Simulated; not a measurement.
# Electric field gradients in KZnP

```
CELL_PARAMETERS angstrom
4.09000 0.00000 0.00000
-2.04500 3.54204 0.00000
0.00000 0.00000 10.14000
ATOMIC_POSITIONS crystal
K 0.00000 0.00000 0.00000
K 0.00000 0.00000 0.50000
Zn 0.33333 0.66667 0.75000
Zn 0.66667 0.33333 0.25000
P 0.33333 0.66667 0.25000
P 0.66667 0.33333 0.75000
```

Atom numbers follow the list: K1, K2, Zn3, Zn4, P5, P6.

The cell is COD entry 7221374, as deposited and not checked against the literature; nothing was relaxed.

All numbers are computed: DFT, PBE, all-electron PAW with datasets made for the crystal, scalar-relativistic; DFT, PBE, PAW with the program's default frozen-core files, scalar-relativistic.

For the crystal-made all-electron datasets (AE datasets): a Γ-centred 10×10×4 k mesh, Fermi–Dirac smearing of 0.03 eV, cutoff 240 eV (chosen by the program for this cell), no spin polarisation. PAW takes a cutoff of 420 eV at this cell. The runs share mesh, smearing and spin set-up.

Vzz is the principal value of largest size of the traceless field-gradient tensor, in 10²¹ V/m², and η = (Vxx − Vyy)/Vzz with |Vzz| ≥ |Vyy| ≥ |Vxx|.

```
site  site symmetry  Vzz (η), AE datasets      Vzz (η), PAW
  K1           -3m.      -1.71 (η = 0.00)  -1.74 (η = 0.00)
 Zn3           -6m2      13.51 (η = 0.00)  13.35 (η = 0.00)
  P5           -6m2      -2.11 (η = 0.00)  -2.13 (η = 0.00)
```

The Cartesian tensor at Zn3 from AE datasets, in 10²¹ V/m²:

```
-6.76  0.00  0.00
 0.00 -6.76  0.00
 0.00  0.00 13.51
```

(1) Taking Q(Zn-67) = 0.15 b, what quadrupole coupling constant follows at Zn3 from AE datasets?

Results:

(1) Cq = eQVzz/h = 24.180 MHz × 0.15 × (13.51) = 49 MHz.

Of two timed runs behind this (inputs of 6 atoms), the shorter needed 32 s of wall time and the longer 46 s, on 2 threads (processor not recorded). The program was a development build.
